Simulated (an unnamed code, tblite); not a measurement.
# RbSb$_{2}$ with GFN1-xTB from a Python script

These are simulated results from tblite 0.8.0, not measurements. The cell began as a database structure and was relaxed with r2SCAN in plane waves (unnamed code). All runs are without spin polarisation.

The symmetry is C2/m (No. 12, monoclinic); a = 14.071 Å, b = 4.202 Å, c = 8.714 Å, β = 105.2° in the conventional setting, 41.43 Å³ an atom. Rb has 9 Sb at 3.83–4.40 Å; Sb has 2 Sb at 2.84 Å and 5 Rb at 3.83–3.90 Å; Sb has 3 Sb at 2.84–2.86 Å and 4 Rb at 3.94–4.40 Å.

tblite solves periodic systems at the zone centre alone, so the script builds a cluster of 1×2×1 conventional cells (24 atoms), which folds in a coarse mesh of k points.

The script, run.py:

```python
import json
from ase import Atoms
from ase.build import make_supercell
from ase.units import Bohr, GPa, Hartree
from tblite.interface import Calculator

atoms = Atoms(['Rb', 'Rb', 'Sb', 'Sb', 'Sb', 'Sb'],
              cell=[[7.03531268, -2.10079628, 0.01460138], [7.03531268, 2.10079628, 0.01460138], [-2.29809797, 0.0, 8.40511942]],
              scaled_positions=[[0.836681287, 0.836681287, 0.30246105], [0.163318713, 0.163318713, 0.69753895], [0.566141352, 0.566141352, 0.311687707], [0.904434244, 0.904434244, 0.890872776], [0.095565756, 0.095565756, 0.109127224], [0.433858648, 0.433858648, 0.688312293]],
              pbc=True)
cluster = make_supercell(atoms, [[1, 1, 0], [-2, 2, 0], [0, 0, 1]])
calc = Calculator('GFN1-xTB', cluster.numbers, cluster.positions / Bohr, lattice=cluster.cell[:] / Bohr, periodic=cluster.pbc)
calc.set('temperature', 0.02 / Hartree)
calc.set('max-iter', 150)
res = calc.singlepoint()
levels = res.get('orbital-energies') * Hartree
nv = round(res.get('orbital-occupations').sum() / 2)
cells = len(cluster) // len(atoms)
out = {'energy_per_cell': res.get('energy') * Hartree / cells, 'homo': levels[nv - 1], 'lumo': levels[nv],
       'stress': (-res.get('virial') * Hartree / cluster.get_volume() / GPa).tolist(), 'charges': res.get('charges')[:len(atoms)].tolist(), 'electrons': 2 * nv / cells}
json.dump(out, open('results.json', 'w'))
for key, value in out.items():
    print(key, value)
```

Command: `python run.py`.

Output:

```
------------------------------------------------------------
  cycle        total energy    energy error   density error
------------------------------------------------------------
      1     -11.29470457251  -1.1192872E+01   5.4106482E-01
      2      1850.850286093   1.8621450E+03   3.3195719E+00
      3      49.33121645518  -1.8015191E+03   6.3334375E-01
      4      395.0541710585   3.4572295E+02   1.4016022E+00
      5     -24.91007719004  -4.1996425E+02   5.5298424E-01
      6     -26.58921851193  -1.6791413E+00   3.7290621E-01
      7     -28.72898737308  -2.1397689E+00   3.2034070E-01
      8     -29.54713738258  -8.1815001E-01   2.9781934E-01
      9     -33.79839982217  -4.2512624E+00   2.3939060E-01
     10     -34.40770104895  -6.0930123E-01   2.3233574E-01
     11     -37.93188594089  -3.5241849E+00   1.8645160E-01
     12     -40.46953599003  -2.5376500E+00   1.4285037E-01
     13     -43.87060194182  -3.4010660E+00   3.3211516E-02
     14     -43.99845880657  -1.2785686E-01   2.0338808E-02
     15     -43.96499553537   3.3463271E-02   2.4153100E-02
     16     -44.08162188023  -1.1662634E-01   1.1730151E-03
     17     -44.08180421829  -1.8233806E-04   3.1823892E-04
     18     -44.08179424610   9.9721873E-06   4.1815475E-04
     19     -44.08179801104  -3.7649344E-06   3.2238102E-04
     20     -44.08180542565  -7.4146092E-06   9.9320644E-05
     21     -44.08180557473  -1.4908764E-07   5.1208127E-05
     22     -44.08180556544   9.2888044E-09   1.5426926E-05
------------------------------------------------------------

energy_per_cell -299.8817569731003
homo 19.56822648617909
lumo 19.98927008129974
stress [[-6.929036202732795, 6.76969965827218e-14, 0.7420697184441142], [6.764288382931957e-14, -5.039083537813076, 1.574088350333207e-13], [0.7420697184441137, 1.5708160772690177e-13, -8.028203137282148]]
charges [0.48459020333849784, 0.48459020333135167, -0.2755621220023961, -0.20864750891585926, -0.208647509249104, -0.2755621219178278]
electrons 22.0
```

The cycle table is in hartree for the whole cluster, and the lines after it are in eV (the energy for one cell). The printed stress is in GPa and positive in compression, and the pressure is its mean diagonal.

GFN1-xTB gives a gap of 0.42 eV. On the same cell, plane-wave PBE (unnamed code, 6×6×4 k points and the special points) gives a gap of 0.30 eV and r2SCAN a gap of 0.60 eV; on shared hosts these took about 40 and 90 core-seconds on the 6-atom cell. Spin-orbit coupling, left out in all these runs, can cut or reorder the gap by tenths of an eV, up to about 1 eV with Pb or Bi. xTB was fitted to molecules, so gaps, charges and pressures of solids can be far off, and the gap also depends on the size of the cluster.

The same script was run on cells scaled at fixed shape and fractional coordinates:

```tsv
volume (Å³/atom)	energy (meV/atom)	pressure (GPa, positive in compression)	gap (eV)
36.46	-157.2	-2.94	0.51
38.95	-92.8	-5.19	0.46
41.43	0.0	-6.67	0.42
43.92	111.3	-7.61	0.38
46.40	234.4	-8.20	0.35
```

The minimum lies beyond the smallest of these volumes.

xTB was fitted mostly to molecules, and a small cluster samples few k points, so gaps, pressures and kinks along a curve can be far from a solid's.

Spin-orbit coupling is left out, which matters wherever the heavy atoms make up the band edges.
